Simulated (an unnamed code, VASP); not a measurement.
One calculation of Li2S, two programs

```
CELL_PARAMETERS angstrom
-0.21405 2.85400 2.85400
2.63995 0.00000 2.63995
2.85400 2.85400 -0.21405
ATOMIC_POSITIONS crystal
Li 0.25000 0.25000 0.25000
Li 0.75000 0.75000 0.75000
S 0.00000 0.00000 0.00000
```

Change from the starting cell: strain -0.1500 x Voigt [0, 0, 0, 0, 1, 0], atoms carried along.

Alike in both runs: task single point; functional PBEsol; k mesh 8 × 8 × 8; occupations gaussian, width 0.05 eV; no spin polarisation.

```csv
,VASP,unnamed code
version,VASP 6.6.1,unnamed code
potentials or method,"VASP PAW PBE potentials, release 64 (Li_sv, S)","scalar-relativistic, plane waves, PAW"
plane-wave cutoff (eV),520,420
valence electrons in the cell,12,12
```

|  | VASP | unnamed code | unnamed code less VASP |
| --- | --- | --- | --- |
| gap on the k mesh at the Fermi level (eV) | 2.88 | 2.88 | 0.000 |
| least direct gap on the mesh (eV) | 3.46 | 3.45 | -0.008 |
| rms of the force components (eV/Å) | 0.087 | 0.082 | -0.0048 |

Atom by atom the forces differ by 0.005 eV/Å (rms over components). The functional is the same, so the differences come from potentials, cutoffs and numerics.

Caveats: the PAW data sets were made with another functional, which shifts forces and pressure a little (VASP). A k mesh can miss the band edges.
